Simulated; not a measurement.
Sr2MnO4: does the functional change the magnetic order?

```yaml
crystal:
  lattice:
    - [-3.78700, 3.78700, 12.49600]
    - [1.89350, -1.89350, 6.24800]
    - [1.89350, 1.89350, -6.24800]
  atoms:
    - { symbol: Sr, position: [0.17800, 0.35600, 0.00000] }
    - { symbol: Sr, position: [0.32200, 0.64400, 0.00000] }
    - { symbol: Mn, position: [0.00000, 0.00000, 0.00000] }
    - { symbol: O, position: [0.25000, 0.00000, 0.50000] }
    - { symbol: O, position: [0.00000, 0.50000, 0.50000] }
    - { symbol: O, position: [0.07850, 0.15700, 0.00000] }
    - { symbol: O, position: [0.42150, 0.84300, 0.00000] }
    - { symbol: Sr, position: [0.67800, 0.35600, 0.00000] }
    - { symbol: Sr, position: [0.82200, 0.64400, 0.00000] }
    - { symbol: Mn, position: [0.50000, 0.00000, 0.00000] }
    - { symbol: O, position: [0.75000, 0.00000, 0.50000] }
    - { symbol: O, position: [0.50000, 0.50000, 0.50000] }
    - { symbol: O, position: [0.57850, 0.15700, 0.00000] }
    - { symbol: O, position: [0.92150, 0.84300, 0.00000] }
```

The same starts (parallel, antiparallel patterns that fit this cell, and no moments) were run with plane-wave PAW DFT (atoms fixed, collinear spin, no spin-orbit coupling; 4×8×8 Γ-centred mesh, fermi-dirac occupations of width 0.050 eV) at these levels: PBE, 420 eV; PBE with U_eff = 4.0 eV on Mn d (all-electron-ortho-atomic projectors), 420 eV.

How do order, exchange and moments depend on the level?

The runs give, at zero smearing:

```
  level               lowest state  mean moment on Mn (μB)  parallel less best compensated antiparallel (meV per Mn)  gain over no moments (meV per Mn)
    PBE  antiparallel, compensated                    2.29                                                       +65                               1134
PBE + U  antiparallel, compensated                    2.61                                                       +33                               2860
```

Site moments are taken in small spheres that don't touch (radius about 0.4 of the atom's shortest bond), so those of the magnetic atoms read low. Both levels favour antiparallel moments: the difference runs from +33 to +65 meV per Mn. The moment grows from 2.29 μB under PBE to 2.61 μB under PBE + U.

The cell is that of a Crystallography Open Database entry, unchanged but doubled along one cell vector so that moments can oppose.

Caveats: only orders that fit this cell were tried, so the true order may need a larger cell or canted moments; atoms and cell are held at the entry's values; differences under about 5 meV per magnetic atom weren't tested against a denser mesh or another U, and are taken as unresolved; the U is a value in common use, not computed for this crystal; the state without moments isn't the paramagnet, so the last column is no ordering energy, and a U inflates it.
